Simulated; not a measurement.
# TiCl3: a trial structure relaxed

Where does TiCl3 go from the start given, structure reported for this formula (P6_3/mcm, No. 193)?

Computed with an electronic-structure code (DFT PBE, scalar-relativistic, plane waves, PAW, unless a step's input says otherwise).

### 1 The structure to begin with

The structure is hexagonal, space group P6_3/mcm (No. 193). The conventional cell has a = 6.270 Å, b = 6.270 Å, c = 5.820 Å, α = 90.00°, β = 90.00°, γ = 120.00°. Ti (site symmetry -3m) has 6 Cl at 2.45 Å as nearest neighbours. Cl (site symmetry m2m) has 2 Ti at 2.45 Å as nearest neighbours.

Coordinates:

```xyz
8
Lattice="6.2700 0.0000 0.0000 -3.1350 5.4300 0.0000 0.0000 0.0000 5.8200" Properties=species:S:1:pos:R:3 pbc="T T T"
Ti    0.0000    0.0000    0.0000
Ti    0.0000    0.0000    2.9100
Cl    1.9751    0.0000    1.4550
Cl    0.9875    1.7104    4.3650
Cl   -0.9875    1.7104    1.4550
Cl    4.2950    0.0000    4.3650
Cl    2.1475    3.7195    1.4550
Cl   -2.1475    3.7195    4.3650
```

### 2 Probe: one point at the start

input.yaml reads:

```yaml
crystal:
  lattice:
    - [6.270000311, 0.0, 0.0]
    - [-3.1350001555, 5.4299795511, 0.0]
    - [0.0, 0.0, 5.82]
  atoms:
    - { symbol: Ti, position: [0.0, 0.0, 0.0], spin: 1.0 }
    - { symbol: Ti, position: [0.0, 0.0, 0.5], spin: 1.0 }
    - { symbol: Cl, position: [0.315, 0.0, 0.25] }
    - { symbol: Cl, position: [0.315, 0.315, 0.75] }
    - { symbol: Cl, position: [0.0, 0.315, 0.25] }
    - { symbol: Cl, position: [0.685, 0.0, 0.75] }
    - { symbol: Cl, position: [0.685, 0.685, 0.25] }
    - { symbol: Cl, position: [0.0, 0.685, 0.75] }
basis:
  ecutwfc: 420
kpoints:
  mp_grid: { grid: [3, 3, 4] }
hamiltonian:
  xc: pbe
scf:
  occupations: { method: gaussian, width: 0.1 }
  lower_state_search: "off"
output:
  forces: true
  stress: true
  eigenvalues: true
  populations: true
magnetization:
  spin_polarized: true
```

Run with:

```bash
> dft run input.yaml --threads 1 --pin off --max-ram 2560MiB --backend cpu --events-out ev --progress --plain --runs-dir out
```

The program printed, shortened:

```text
Warning: RAYON_NUM_THREADS=1 ignored (pool sized by the plan → 1); use --threads N
[...]
Pseudopotentials: kind: paw
Pseudopotential: Ti, paw, valence charge 12, recommended cutoff 420 eV (normal), Ti.paw
Pseudopotential: Cl, paw, valence charge 7, recommended cutoff 420 eV (normal), Cl.paw
Functional definition: PBE
[...]
Crystal: 8 atoms, lattice volume = 198.148 Å³
Basis set: ecut = 420 eV, 3859 PW (Γ), exchange–correlation on 90×90×80 points (8 copies of the dense FFT grid, shifted against one another)
Bands: 42, of which v1, the nominal top of the filled ones, is band 33 counted from 1 (32 counted from 0)
Symmetry: 24 space group operations
Space group: P63/mcm (ITA 193), of the structure as read, at distance tolerance 5.8e-5 Å
Magnetic group: BNS 193.253 (UNI 1483), of the structure as read, at distance tolerance 5.8e-5 Å
k-points: 9 of 36
[...]
Starting moments: Σ|m| = 2 μB on 2 of 8 sites
[...]
SCF iter   1: F=—  HF=-11506.845852 eV  |F-HF|=—  |Δ(HF+E_count)|=         —  Δρ=1.40e-1 (↑1.38e-1 ↓1.40e-1)  dr2=3.45e2  dr2_m=5.60e-2  M=1.823 μB ∫|m|=1.900 μB  β_m=1.00  ethr=3.10e-3  ⟨swp⟩=7.2  Hψ=3252  notcnv=0
[...]
spin=Collinear: Kerker preconditioning applied to the charge; magnetization (m = ρ↑ − ρ↓) channel mixes plain (no charge-response kernel on spin).
[...]
spin=Collinear: Resta preconditioning applied to the charge; magnetization (m = ρ↑ − ρ↓) channel mixes plain (no charge-response kernel on spin).
[...]
SCF converged after 14 iterations
Magnetization: 0.4998 μB (33.2499 up, 32.7501 down)
Absolute magnetization: 0.5563 μB (∫|ρ↑−ρ↓|, with the PAW one-centre terms)
Spin contamination: 0.0016 ħ² per cell (⟨S²⟩ above its minimum at these occupations)
[...]
Free energy (F): -11489.154167 eV
[...]
E sigma→0 (E₀):  -11489.129113 eV
Entropy (-TS):   -0.050108 eV (-6.263 meV/atom)
Fermi energy:    4.960491 eV
[...]
--- Forces (eV/Å), atoms counted from 1 ---
  atom   1  Ti     0.00000000     0.00000000     0.00000000
  atom   2  Ti     0.00000000     0.00000000     0.00000000
  atom   3  Cl    -0.63376204     0.00000000     0.00000000
  atom   4  Cl    -0.31688102    -0.54885402     0.00000000
  atom   5  Cl     0.31688102    -0.54885402     0.00000000
  atom   6  Cl     0.63376204     0.00000000     0.00000000
  atom   7  Cl     0.31688102     0.54885402     0.00000000
  atom   8  Cl    -0.31688102     0.54885402     0.00000000
[...]
--- Stress (GPa, compression-positive) ---
       -1.399799       0.000000       0.000000
       -0.000000      -1.399799       0.000000
        0.000000       0.000000      -2.339401
  P = ⅓ Tr σ = -1.7130 GPa (-17.130 kbar)
--- Band table (eV; the first three rows and the last of 18) ---
[...]
--- Löwdin populations: 8 sites ---
  site symbol       q [e]    m [muB]
     0     Ti     11.0515     0.2522
     1     Ti     11.0515     0.2522
     2     Cl      7.2664    -0.0024
     3     Cl      7.2664    -0.0024
     4     Cl      7.2664    -0.0024
     5     Cl      7.2664    -0.0024
     6     Cl      7.2664    -0.0024
     7     Cl      7.2664    -0.0024
  spilling = 0.004523 (of n_electrons = 66.000000)
```

It took 25 s on 1 thread of Intel Xeon Platinum 8259CL at 2.50GHz (Skylake/Cascade Lake), shared host; peak memory 0.56 GiB.

By site:

| atom | moment in the atom's sphere (μB) | Löwdin electrons |
| --- | --- | --- |
| Ti1 | 0.21 | 11.05 |
| Ti2 | 0.21 | 11.05 |
| Cl3 | 0.00 | 7.27 |
| Cl4 | 0.00 | 7.27 |
| Cl5 | 0.00 | 7.27 |
| Cl6 | 0.00 | 7.27 |
| Cl7 | 0.00 | 7.27 |
| Cl8 | 0.00 | 7.27 |

The Löwdin counts miss 0.30 of the 66 electrons, which the atomic orbitals do not span, so they are no charges.

From the probe: pressure -1.7 GPa, largest force 0.63 eV/Å, gap on this mesh none (metal). Stress or forces are large, so a loose relaxation on a coarse mesh comes first.

### 3 A loose first relaxation

input.yaml: that of step 2 with these lines changed.

```diff
@@ -6,4 +6,4 @@
   atoms:
-    - { symbol: Ti, position: [0.0, 0.0, 0.0], spin: 1.0 }
-    - { symbol: Ti, position: [0.0, 0.0, 0.5], spin: 1.0 }
+    - { symbol: Ti, position: [0.0, 0.0, 0.0], spin: 0.23 }
+    - { symbol: Ti, position: [0.0, 0.0, 0.5], spin: 0.23 }
     - { symbol: Cl, position: [0.315, 0.0, 0.25] }
@@ -30 +30,6 @@
   spin_polarized: true
+relax:
+  adjacent_minimum: "off"
+  f_tol: 0.04
+  max_steps: 70
+  cell: { stress_tol: 0.4 }
```

Run with:

```bash
> dft run input.yaml --threads 1 --pin off --max-ram 2560MiB --backend cpu --events-out ev --progress --plain --runs-dir out
```

The program printed:

```text
Warning: RAYON_NUM_THREADS=1 ignored (pool sized by the plan → 1); use --threads N
Engine: dft, x86_64-unknown-linux-gnu
[... 4 set-up lines as earlier in the session ...]
  parameter kappa = 0.804
  parameter beta = 0.06672455060314922
  exchange = pbe_x(kappa = kappa, mu = beta*pi^2/3)
  correlation = pbe_c(beta = beta)
Crystal: 8 atoms, lattice volume = 198.148 Å³
Basis set: ecut = 420 eV, 3859 PW (Γ), exchange–correlation on 90×90×80 points (8 copies of the dense FFT grid, shifted against one another)
Bands: 42, of which v1, the nominal top of the filled ones, is band 33 counted from 1 (32 counted from 0)
[... 2 set-up lines as earlier in the session ...]
Magnetic group: BNS 193.253 (UNI 1483), of the structure as read, at distance tolerance 5.8e-5 Å
k-points: 9 of 36
Non-local potential: Ti, projectors of the file, l = 0: 3, l = 1: 2, l = 2: 3, l = 3: 1
Non-local potential: Cl, projectors of the file, l = 0: 2, l = 1: 2, l = 2: 2
PAW form: soft (Blöchl's): semilocal exchange-correlation on the pseudo side does not see the compensation charge
PAW one-centre angular grid: Ti, 590 points (default); XC on 64 Gauss nodes
PAW one-centre angular grid: Cl, 110 points (default); XC on 64 Gauss nodes
Initial density: superposition of atomic densities (chi_scale 0.1, normalization cell, long waves kept (reshape's long-wave potential 0.07 eV rms))
Starting moments: Σ|m| = 0.46 μB on 2 of 8 sites
Initial wavefunctions: pseudopotential atomic-orbital guess
Functional: x = pbe(κ = 0.804, μ = 0.2195149727645171), c = pbe(β = 0.06672455060314922)
SCF iter   1: F=—  HF=-11507.004309 eV  |F-HF|=—  |Δ(HF+E_count)|=         —  Δρ=1.38e-1 (↑1.36e-1 ↓1.38e-1)  dr2=3.36e2  dr2_m=5.15e-3  M=0.347 μB ∫|m|=0.365 μB  β_m=0.30  ethr=3.10e-3  ⟨swp⟩=7.1  Hψ=3237  notcnv=0
preconditioner: auto → Kerker (q_TF=auto, 2.272 Å⁻¹)  [metal: Δε(μ)=0.035 eV  Ē_g=5.825 eV  σ=0.100 eV  W_gap=0.20  n_scr=28 (ndim 8)  ℏωp=18.7 eV  f_vac=0.042  D(μ)=16.98/eV (n_scr^D=198)]
spin=Collinear: Kerker preconditioning applied to the charge; magnetization (m = ρ↑ − ρ↓) channel mixes plain (no charge-response kernel on spin).
SCF iter   2: F=—  HF=-11494.670544 eV  |F-HF|=—  |Δ(HF+E_count)|=    1.23e1  Δρ=4.94e-2 (↑4.94e-2 ↓4.37e-2)  dr2=1.71e1  dr2_m=2.13e-2  M=0.319 μB ∫|m|=0.326 μB  β_m=0.30  ethr=3.10e-3  ⟨swp⟩=4.5  Hψ=2260  notcnv=0  defer=35
SCF iter   3: F=—  HF=-11491.278035 eV  |F-HF|=—  |Δ(HF+E_count)|=    3.39e0  Δρ=3.05e-2 (↑3.05e-2 ↓2.75e-2)  dr2=7.06e0  dr2_m=8.89e-3  M=0.383 μB ∫|m|=0.391 μB  β_m=1.00  ethr=3.10e-3  ⟨swp⟩=3.1  Hψ=1729  notcnv=0  defer=42
SCF iter   4: F=—  HF=-11491.205720 eV  |F-HF|=—  |Δ(HF+E_count)|=   7.23e-2  Δρ=3.85e-2 (↑3.85e-2 ↓3.27e-2)  dr2=1.71e1  dr2_m=3.53e-2  M=0.440 μB ∫|m|=0.535 μB  β_m=1.00  ethr=3.10e-3  ⟨swp⟩=4.1  Hψ=1899  notcnv=0  defer=25
SCF iter   5: F=—  HF=-11489.238332 eV  |F-HF|=—  |Δ(HF+E_count)|=    1.97e0  Δρ=9.22e-3 (↑9.22e-3 ↓7.92e-3)  dr2=7.50e-1  dr2_m=2.11e-3  M=0.500 μB ∫|m|=0.549 μB  β_m=1.00  ethr=3.10e-3  ⟨swp⟩=3.1  Hψ=1694  notcnv=0  defer=19
SCF iter   6: F=—  HF=-11489.141504 eV  |F-HF|=—  |Δ(HF+E_count)|=   9.68e-2  Δρ=3.68e-3 (↑3.68e-3 ↓3.30e-3)  dr2=1.28e-1  dr2_m=2.23e-4  M=0.500 μB ∫|m|=0.549 μB  β_m=0.30  ethr=1.14e-3  ⟨swp⟩=3.1  Hψ=1661  notcnv=0  defer=18
Mixer restart at iter 6: flushing history
spin-set hold released at iteration 6 (site moments contracting): the magnetisation degrees of freedom join the quasi-Newton model from the next iteration; the mixer history was flushed
SCF iter   7: F=—  HF=-11489.134981 eV  |F-HF|=—  |Δ(HF+E_count)|=   6.52e-3  Δρ=2.16e-3 (↑2.16e-3 ↓2.07e-3)  dr2=6.39e-2  dr2_m=5.06e-5  M=0.500 μB ∫|m|=0.552 μB  β_m=0.48  ethr=1.93e-4  ⟨swp⟩=2.0  Hψ=882  notcnv=0  defer=16
SCF iter   8: F=—  HF=-11489.142271 eV  |F-HF|=—  |Δ(HF+E_count)|=   7.29e-3  Δρ=1.25e-3 (↑1.25e-3 ↓1.23e-3)  dr2=3.67e-2  dr2_m=4.79e-6  M=0.500 μB ∫|m|=0.555 μB  β_m=0.74  ethr=9.69e-5  ⟨swp⟩=1.0  Hψ=740  notcnv=0  defer=16
SCF iter   9: F=—  HF=-11489.152411 eV  |F-HF|=—  |Δ(HF+E_count)|=   1.01e-2  Δρ=2.99e-4 (↑2.78e-4 ↓2.99e-4)  dr2=2.65e-3  dr2_m=3.45e-6  M=0.500 μB ∫|m|=0.558 μB  β_m=0.83  ethr=5.57e-5  ⟨swp⟩=2.0  Hψ=1051  notcnv=0  defer=16
SCF iter  10: F=—  HF=-11489.153961 eV  |F-HF|=—  |Δ(HF+E_count)|=   1.55e-3  Δρ=1.00e-4 (↑1.00e-4 ↓9.17e-5)  dr2=1.02e-4  dr2_m=3.77e-7  M=0.500 μB ∫|m|=0.557 μB  β_m=0.91  ethr=4.01e-6  ⟨swp⟩=2.0  Hψ=1078  notcnv=0  defer=16
SCF iter  11: F=—  HF=-11489.154188 eV  |F-HF|=—  |Δ(HF+E_count)|=   2.27e-4  Δρ=3.03e-5 (↑3.03e-5 ↓3.02e-5)  dr2=1.27e-5  dr2_m=3.29e-9  M=0.500 μB ∫|m|=0.557 μB  β_m=0.96  ethr=1.55e-7  ⟨swp⟩=2.1  Hψ=1076  notcnv=0  defer=16
SCF iter  12: F=—  HF=-11489.154166 eV  |F-HF|=—  |Δ(HF+E_count)|=   2.23e-5  Δρ=9.58e-6 (↑9.58e-6 ↓8.06e-6)  dr2=6.54e-7  dr2_m=5.79e-9  M=0.500 μB ∫|m|=0.557 μB  β_m=0.98  ethr=1.92e-8  ⟨swp⟩=2.0  Hψ=1204  notcnv=0  defer=16
iter 13 did not close the SCF: its close was put off for a magnetic moment that had not settled (scf_convergence_deferred on its scf_iter line)
SCF iter  13: F=-11489.154166 eV  HF=-11489.154166 eV  |F-HF|=3.66e-8  |Δ(HF+E_count)|=   8.93e-7  Δρ=1.71e-6 (↑1.60e-6 ↓1.71e-6)  dr2=2.61e-8  dr2_m=2.07e-10  M=0.500 μB ∫|m|=0.557 μB  β_m=0.99  ethr=1.52e-10  ⟨swp⟩=7.9  Hψ=3224  notcnv=0
iter 14 did not close the SCF: its close was put off until two iterations running show no level that it waits for move by more than its bar (scf_convergence_deferred on its scf_iter line)
SCF iter  14: F=-11489.154167 eV  HF=-11489.154167 eV  |F-HF|=3.97e-9  |Δ(HF+E_count)|=   4.70e-8  Δρ=3.65e-7 (↑3.53e-7 ↓3.65e-7)  dr2=1.10e-9  dr2_m=4.15e-12  M=0.500 μB ∫|m|=0.557 μB  β_m=0.99  ethr=3.95e-11  ⟨swp⟩=1.6  Hψ=2037  notcnv=0
SCF iter  15: F=-11489.154167 eV  HF=-11489.154167 eV  |F-HF|=7.82e-11  |Δ(HF+E_count)|=   4.37e-9  Δρ=1.20e-7 (↑1.20e-7 ↓1.11e-7)  dr2=1.76e-10  dr2_m=5.21e-13  M=0.500 μB ∫|m|=0.557 μB  ethr=1.67e-12  ⟨swp⟩=1.0  Hψ=2030  notcnv=0
SCF 1 converged in 15 iterations: F = -11489.154167 eV  dr2 = 1.76e-10
relax step   1: F+E_penalty+E_count = -11489.15416651 eV  Δ(F+E_penalty+E_count) = +0.000e0 eV  max|allowed force component| = 6.338e-1 eV/Å  Δτ_max = 0.0000 Å  P = -1.713 GPa  Ω = 198.148 Å³  (15 SCF iters, dr2 threshold 1.00e-7 eV, accepted)
[... 16 lines left out ...]
relax step   2: F+E_penalty+E_count = -11489.34422953 eV  Δ(F+E_penalty+E_count) = -1.901e-1 eV  max|allowed force component| = 2.440e-1 eV/Å  Δτ_max = 0.1630 Å  P = +0.961 GPa  Ω = 219.353 Å³  energy of the carried Pulay correction = -7.130e-4 eV  (7 SCF iters, dr2 threshold 8.00e-7 eV, accepted)
[... 14 lines left out ...]
relax step   3: F+E_penalty+E_count = -11489.37818533 eV  Δ(F+E_penalty+E_count) = -3.396e-2 eV  max|allowed force component| = 2.526e-2 eV/Å  Δτ_max = 0.0016 Å  P = +0.259 GPa  Ω = 223.567 Å³  energy of the carried Pulay correction = -8.463e-4 eV  (7 SCF iters, dr2 threshold 8.00e-7 eV, accepted)
[... 15 lines left out ...]
relax step   4: F+E_penalty+E_count = -11489.38664934 eV  Δ(F+E_penalty+E_count) = -8.464e-3 eV  max|allowed force component| = 9.082e-4 eV/Å  Δτ_max = 0.0269 Å  P = +0.086 GPa  Ω = 230.965 Å³  energy of the carried Pulay correction = -1.074e-3 eV  (9 SCF iters, accepted)
[... 11 lines left out ...]
relax step   5: F+E_penalty+E_count = -11489.39253131 eV  Δ(F+E_penalty+E_count) = -5.882e-3 eV  max|allowed force component| = 1.035e-3 eV/Å  Δτ_max = 0.0000 Å  P = +0.147 GPa  Ω = 230.965 Å³  stress off target by 1.67e-1 GPa  SCF on the basis re-selected at this cell (its energy is not comparable with the rows above)  (5 SCF iters)
basis re-selected at this cell: Δ(F+E_penalty+E_count) = -5.882e-3 eV, ΔP = +0.061 GPa vs the last step (what re-selecting the basis moved, of the pressure what is left beyond the Pulay correction that the steps carried, after the strain that the cell walked since its last selection, with what the two solves' SCF thresholds leave and, on support functions, any second-order correction that the steps lacked; it is no measure of the basis error at this ecutwfc). The dense FFT grid was sized anew with the basis: this SCF ran on 48×48×40 points, the steps before it on 45×45×40, so part of this shift can come from that change (see relax.cell in the input reference). This SCF's stress stands 1.67e-1 GPa from its target on what of the cell is left free (relax.cell.stress_tol is 4.00e-1 GPa) and its largest allowed force component is 1.04e-3 eV/Å (relax.f_tol is 4.00e-2 eV/Å): within both
SCF converged after 5 iterations
Magnetization: 0.4999 μB (33.2499 up, 32.7501 down)
Absolute magnetization: 0.5541 μB (∫|ρ↑−ρ↓|, with the PAW one-centre terms)
Spin contamination: 0.0015 ħ² per cell (⟨S²⟩ above its minimum at these occupations)
Per-site moments (μB) at R_I (Å): [(0.20548683368380877, 0.9951939328385458), (0.20548683368380902, 0.9951939328385458), (-0.0024459697618137246, 0.9951939328385461), (-0.00244596976181389, 0.9951939328385461), (-0.002445969761813875, 0.9951939328385462), (-0.002445969761813712, 0.9951939328385461), (-0.0024459697618138803, 0.9951939328385458), (-0.002445969761813839, 0.9951939328385458)]
Free energy (F): -11489.392531 eV
Harris-Foulkes:  -11489.392531 eV  (|F-HF|=5.66e-9)
Internal energy: -11489.338878 eV  (E = F + TS)
E sigma→0 (E₀):  -11489.365704 eV
Entropy (-TS):   -0.053654 eV (-6.707 meV/atom)
Fermi energy:    3.653264 eV
--- Per-component energies (eV) ---
  E_band       = -769.193974
  E_kinetic    = 1507.928443
  E_local      = -5984.823282  (includes V_loc(G=0)·N_el)
  E_nonlocal   = 185.106767
  E_hartree    = 2408.425936
  E_xc         = -836.844854
  E_vxc        = -974.806310  (∫ρ·V_xc dr)
  E_paw        = -6048.860737  (= ΣΔE_a)
  E_vpaw       = -319.452230  (= ΣTr[D̂ρ^β])
  E_aug_tail   = 0.000795  (compensation charges beyond the density's cutoff)
  E_ewald      = -2720.271946
  E_smearing   = -0.053654  (= −TS)
  E_closure    = 0.000000  (closes the sum)
  Σ components = -11489.392531   (vs F -11489.392531, Δ=0.00e0)
--- Forces (eV/Å), atoms counted from 1 ---
  atom   1  Ti     0.00000000     0.00000000     0.00000000
  atom   2  Ti     0.00000000     0.00000000    -0.00000000
  atom   3  Cl    -0.00103542     0.00000000     0.00000000
  atom   4  Cl    -0.00051771    -0.00089670    -0.00000000
  atom   5  Cl     0.00051771    -0.00089670    -0.00000000
  atom   6  Cl     0.00103542    -0.00000000    -0.00000000
  atom   7  Cl     0.00051771     0.00089670     0.00000000
  atom   8  Cl    -0.00051771     0.00089670     0.00000000
  max |Σ_I F_I| component: 3.90e-18 eV/Å
--- Stress (GPa, compression-positive) ---
        0.167302      -0.000000      -0.000000
       -0.000000       0.167302       0.000000
       -0.000000       0.000000       0.105770
  P = ⅓ Tr σ = 0.1468 GPa (1.468 kbar)
--- Band table (eV; the first three rows and the last of 18) ---
  k-point 0 ↑: bands = ["-54.9683", "-54.9228", "-31.3475", "-31.3475", "-31.2889", "-31.2889", "-31.1766", "-30.7643", "-13.1101", "-12.3736", "-12.3736", "-12.3568", "-12.3568", "-12.2998", "-2.8061", "-2.5174", "-1.9915", "-1.9915", "-1.3721", "-1.0714", "-1.0714", "-1.0402", "-1.0402", "-0.8681", "-0.8681", "-0.6546", "-0.6546", "-0.3108", "0.3285", "0.3285", "0.5362", "0.5773", "2.3841", "3.7726", "3.7726", "3.8490", "3.8490", "5.0348", "5.0348", "5.3669", "5.7968", "5.7968"]
[... 3 lines left out ...]
--- Relaxed structure (4 steps of the walk, 4 accepted, 1 SCFs on fresh bases) ---
  F+E_penalty+E_count = -11489.39253131 eV   max|allowed force component| = 1.035e-3 eV/Å   (the final SCF, on the basis selected at the relaxed cell)
  cell:  # Å, volume = 230.9650 Å³
    - [6.799829956567154, 0.0, 0.0]
    - [-3.399914978283577, 5.888825483801591, 0.0]
    - [0.0, 0.0, 5.767922763792212]
  atoms:
    - { symbol: Ti, position: [3.60666521959015e-18, 1.277885826020399e-18, -7.169842290101394e-35] }
    - { symbol: Ti, position: [3.60666521959015e-18, 1.277885826020399e-18, 0.5000000000000001] }
    - { symbol: Cl, position: [0.28445433708484463, 1.277885826020399e-18, 0.25000000000000006] }
    - { symbol: Cl, position: [0.2844543370848447, 0.28445433708484474, 0.7500000000000001] }
    - { symbol: Cl, position: [5.551115123125783e-17, 0.28445433708484474, 0.25000000000000006] }
    - { symbol: Cl, position: [0.7155456629151553, 1.277885826020399e-18, 0.7500000000000001] }
    - { symbol: Cl, position: [0.7155456629151554, 0.7155456629151555, 0.25000000000000006] }
    - { symbol: Cl, position: [1.1102230246251565e-16, 0.7155456629151555, 0.7500000000000001] }
--- Löwdin populations: 8 sites ---
  site symbol       q [e]    m [muB]
     0     Ti     11.0768     0.2549
     1     Ti     11.0768     0.2549
     2     Cl      7.2573    -0.0035
     3     Cl      7.2573    -0.0035
     4     Cl      7.2573    -0.0035
     5     Cl      7.2573    -0.0035
     6     Cl      7.2573    -0.0035
     7     Cl      7.2573    -0.0035
  spilling = 0.004587 (of n_electrons = 66.000000)
```

Run time: 72 s. Hardware: 1 thread of Intel Xeon Platinum 8259CL at 2.50GHz (Skylake/Cascade Lake), shared host; peak memory 0.62 GiB.

Relaxation path:

```
step  E - E(step 1) (eV/cell)  largest force component (eV/Å)  pressure (GPa)  volume (Å³)
   1                   0.0000                          0.6338           -1.71       198.15
   2                  -0.1901                          0.2440            0.96       219.35
   3                  -0.2240                          0.0253            0.26       223.57
   4                  -0.2325                          0.0009            0.09       230.96
   5                  -0.2384                          0.0010            0.15       230.96
```

Step 1 is the start. Step 5 repeats the geometry before it on a plane-wave basis chosen anew for that cell, so its energy need not be comparable with the rows above.

|  | before | after | change |
| --- | --- | --- | --- |
| a (Å) | 6.270 | 6.800 | +8.5 % |
| b (Å) | 6.270 | 6.800 | +8.5 % |
| c (Å) | 5.820 | 5.768 | -0.9 % |
| volume (Å³/atom) | 24.77 | 28.87 | +16.6 % |
| shortest distance (Å) | 2.453 | 2.413 | -1.7 % |
| space group (0.01 Å) | P6_3/mcm | P6_3/mcm | same |

The end holds layers, chains or molecules that no bond joins, and this functional has no dispersion term, so the space between them comes out too large.

The run keeps the 24 symmetry operations of the start, so it could not have lowered the symmetry.

Per atom:

| atom | moment in the atom's sphere (μB) | Löwdin electrons |
| --- | --- | --- |
| Ti1 | 0.21 | 11.08 |
| Ti2 | 0.21 | 11.08 |
| Cl3 | 0.00 | 7.26 |
| Cl4 | 0.00 | 7.26 |
| Cl5 | 0.00 | 7.26 |
| Cl6 | 0.00 | 7.26 |
| Cl7 | 0.00 | 7.26 |
| Cl8 | 0.00 | 7.26 |

The Löwdin counts miss 0.30 of the 66 electrons, which the atomic orbitals do not span, so they are no charges.

(Continued in part 2 of 2.)
